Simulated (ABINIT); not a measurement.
TiSe2, 3 atoms in the cell. It takes space group P-3m1 (No. 164, trigonal). Conventional cell: a = 3.536 Å, b = 3.536 Å, c = 6.004 Å, α = 90.00°, β = 90.00°, γ = 120.00°. Around Se (site symmetry 3m) lie 3 Ti at 2.55 Å. Ti (site symmetry -3m) has 6 Se at 2.55 Å as nearest neighbours. 

| Item | Value |
| --- | --- |
| Program | ABINIT 10.8.3 (patched build) |
| Task | single point |
| Functional | LDA |
| Potentials or basis | PseudoDojo NC SR LDA v0.4.1 standard |
| Cutoff | 1061 eV |
| k mesh | 7 × 7 × 4 |
| Occupations | fermi-dirac, width 0.05 eV |
| Spin | no spin polarisation |

Potentials or basis: PseudoDojo NC SR LDA v0.4.1 standard.

Command:

```console
$ abinit run.abi > log 2>&1
```

Hardware: 1 thread of Arm Neoverse V2, on a shared host.

**Question.** How long does it take, and how much memory?

**Answer.** It took 2.2 min on 1 thread of Arm Neoverse V2, on a shared host, peak memory 0.13 GiB. Counts: scf iterations 13, mpi ranks 1, k points 28, bands 27, plane waves 5126.
